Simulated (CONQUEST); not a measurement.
Write the native input for CONQUEST 1.3 that does the following.

```
Task                : band structure
Functional          : SOGGA
Potentials or basis : PseudoDojo NC PBEsol, SZ, grid cutoff 100 Ha
k mesh              : 6 × 4 × 3
Occupations         : methfessel-paxton of order 1, width 0.1 eV
Spin                : no spin polarisation
Solver              : diagonalisation
SCF tolerance       : 1e-06
```

TePd:

```
Te Pd
1.0
     4.15210    0.00000    0.00000
     0.00000    5.67190    0.00000
     0.00000    0.00000    7.19165
Te Pd
4 4
Cartesian
  0.0106 4.2479 2.4072
  2.0867 4.2479 6.0030
  2.0749 1.3812 1.2063
  4.1510 1.3812 4.8021
  0.0169 2.8856 0.0550
  2.0930 2.8856 3.6508
  0.0475 0.0029 7.1428
  2.1236 0.0029 3.5470
```

The cell isn't the ideal one: atoms moved at random, drawn with an rms of 0.05 Å.

These files were run (other wordings do the same):

Conquest_input

```
IO.Title TePd
IO.Coordinates coords.dat
IO.FractionalAtomicCoords T
IO.Iprint 2
IO.Iprint_init 1
General.NumberOfSpecies 2
General.PseudopotentialType hamann
General.FunctionalType -150130
General.DifferentFunctional T
AtomMove.TypeOfRun static
AtomMove.FullStress T
Grid.GridCutoff 100
DM.SolutionMethod diagon
Diag.MPMesh F
Diag.kT 0.00367493
minE.SCTolerance 1e-6
Diag.SmearingType 1
Diag.MPOrder 1
SC.MaxIters 100
minE.SelfConsistent F
General.LoadRho T
Diag.KspaceLines T
Diag.NumKptLines 12
Diag.NumKpts 10
IO.writeDOS T
%block ChemicalSpeciesLabel
1 127.600 Te
2 106.420 Pd
%endblock
%block Diag.KpointLines
0.000000 0.000000 0.000000
0.500000 0.000000 0.000000
0.500000 0.000000 0.000000
0.500000 0.500000 0.000000
0.500000 0.500000 0.000000
0.000000 0.500000 0.000000
0.000000 0.500000 0.000000
0.000000 0.000000 0.000000
0.000000 0.000000 0.000000
0.000000 0.000000 0.500000
0.000000 0.000000 0.500000
0.500000 0.000000 0.500000
0.500000 0.000000 0.500000
0.500000 0.500000 0.500000
0.500000 0.500000 0.500000
0.000000 0.500000 0.500000
0.000000 0.500000 0.500000
0.000000 0.000000 0.500000
0.000000 0.500000 0.000000
0.000000 0.500000 0.500000
0.500000 0.000000 0.500000
0.500000 0.000000 0.000000
0.500000 0.500000 0.000000
0.500000 0.500000 0.500000
%endblock
```

coords.dat

```
    7.8463318421     0.0000000000     0.0000000000
    0.0000000000    10.7183376063     0.0000000000
    0.0000000000     0.0000000000    13.5902454033
8
  0.0025575000   0.7489340000   0.3347175000 1 T T T
  0.5025575000   0.7489340000   0.8347175000 1 T T T
  0.4997305000   0.2435080000   0.1677335000 1 T T T
  0.9997305000   0.2435080000   0.6677335000 1 T T T
  0.0040805000   0.5087570000   0.0076425000 2 T T T
  0.5040805000   0.5087570000   0.5076425000 2 T T T
  0.0114425000   0.0005150000   0.9932065000 2 T T T
  0.5114425000   0.0005150000   0.4932065000 2 T T T
```

Conquest_input (of the self-consistent run)

```
IO.Title TePd
IO.Coordinates coords.dat
IO.FractionalAtomicCoords T
IO.Iprint 2
IO.Iprint_init 1
General.NumberOfSpecies 2
General.PseudopotentialType hamann
General.FunctionalType -150130
General.DifferentFunctional T
AtomMove.TypeOfRun static
AtomMove.FullStress T
Grid.GridCutoff 100
DM.SolutionMethod diagon
Diag.MPMesh T
Diag.GammaCentred T
Diag.MPMeshX 6
Diag.MPMeshY 4
Diag.MPMeshZ 3
Diag.kT 0.00367493
minE.SCTolerance 1e-6
Diag.SmearingType 1
Diag.MPOrder 1
SC.MaxIters 100
IO.AtomChargeOutput T
IO.DumpChargeDensity T
%block ChemicalSpeciesLabel
1 127.600 Te
2 106.420 Pd
%endblock
```

Potentials or basis: PseudoDojo NC PBEsol, SZ, grid cutoff 100 Ha.

Command:

```sh
$ Conquest   # self-consistent run
$ Conquest   # the run along the path, in the same folder
```

Results of the run:

```yaml
Band_gap_along_the_path: none (metal or under the smearing width)
```

Caveat: the atomic basis is small; the box holds several primitive cells, so bands are folded and the points are those of the box's own zone; spin-orbit coupling is left out, which moves the levels of the heavy elements; the basis of atomic orbitals isn't converged, which shifts pressures, moduli and gaps.

Wall time 4.8 s on 1 thread of AMD EPYC 9R45 (Zen 5), on a shared host, peak memory 0.4 GiB.
